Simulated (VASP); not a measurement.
Wanted: the native input for a VASP 6.6.1 run.

```yaml
Task: relaxation of cell and atoms
Functional: RPBE
Potentials_or_basis: VASP PAW PBE potentials, release 64 (Sr_sv, Mn_pv, P)
Cutoff: 600 eV
k_mesh: 6 × 6 × 3
Occupations: fermi-dirac, width 0.05 eV
Spin: collinear spin, ferromagnetic start
Starting_moments: "[0.0, 4.0, 4.0, 0.0, 0.0] μB"
Further_INCAR_settings: ALGO = Fast; EDIFF = 1e-06; IBRION = 2; EDIFFG = -0.01; NSW = 60; ISIF = 3
```

The structure of SrMn2P2 lies in POSCAR:

```
SrMn2P2
1.0
    3.8517263772      0.0000000000      0.0000000000
   -1.9258631886      3.3356928911      0.0000000000
    0.0000000000      0.0000000000      7.1257470000
Sr Mn P
1 2 2
Direct
    0.0000000000      0.0000000000      0.0000000000
    0.3333333333      0.6666666667      0.6122260000
    0.6666666667      0.3333333333      0.3877740000
    0.3333333333      0.6666666667      0.2940590000
    0.6666666667      0.3333333333      0.7059410000
```

The cell is a database's computed one.

One way to write it, as run:

INCAR

```
SYSTEM = SrMn2P2
  PREC = Accurate
  ENCUT = 600
  EDIFF = 1E-6
  ISMEAR = -1
  SIGMA = 0.05
  LREAL = .FALSE.
  LASPH = .TRUE.
  NELM = 120
  ALGO = Fast
  ISIF = 3
  LWAVE = .FALSE.
  LCHARG = .FALSE.
  ISPIN = 2
  MAGMOM = 0 4 4 0 0
  LORBIT = 11
  LMAXMIX = 4
  GGA = RP
  IBRION = 2
  NSW = 60
  EDIFFG = -0.01
```

KPOINTS

```
Automatic mesh
0
G
  6 6 3
  0 0 0
```

Potentials or basis: VASP PAW PBE potentials, release 64 (Sr_sv, Mn_pv, P).

Run with:

```sh
$ cat potpaw_PBE.64/Sr_sv/POTCAR potpaw_PBE.64/Mn_pv/POTCAR potpaw_PBE.64/P/POTCAR > POTCAR
$ mpirun -np 1 vasp_std > vasp.out
```

Results of the run:

```json
{"Relaxed volume": "19.07 Å³/atom", "Relaxed cell": "a = 3.913 Å, b = 3.913 Å, c = 7.189 Å, α = 90.00°, β = 90.00°, γ = 120.00°", "Space group after relaxing (to 0.05 Å)": "P-3m1 (No. 164)", "Energy gained by relaxing": "6.8 meV/atom", "Ionic steps": "11", "Pressure after relaxing": "0.0 GPa", "Band gap on the k mesh": "none (metal or under the smearing width)", "Net moment": "4.80 μB per cell", "Site moments": "Sr +0.01; Mn +2.40; P -0.11 μB", "Valence electrons inside the program's atomic spheres": "Sr 8.09; Mn 11.71; P 2.53"}
```

Caveat: the PAW data sets were made with another functional, which shifts forces and pressure a little; only a ferromagnetic start was run, and an antiferromagnetic order may lie lower in energy.

Wall time 13 min on 1 thread of Intel(R) Xeon(R) Platinum 8259CL CPU @ 2.50GHz (Skylake/Cascade Lake) (shared host), peak memory 0.36 GiB.
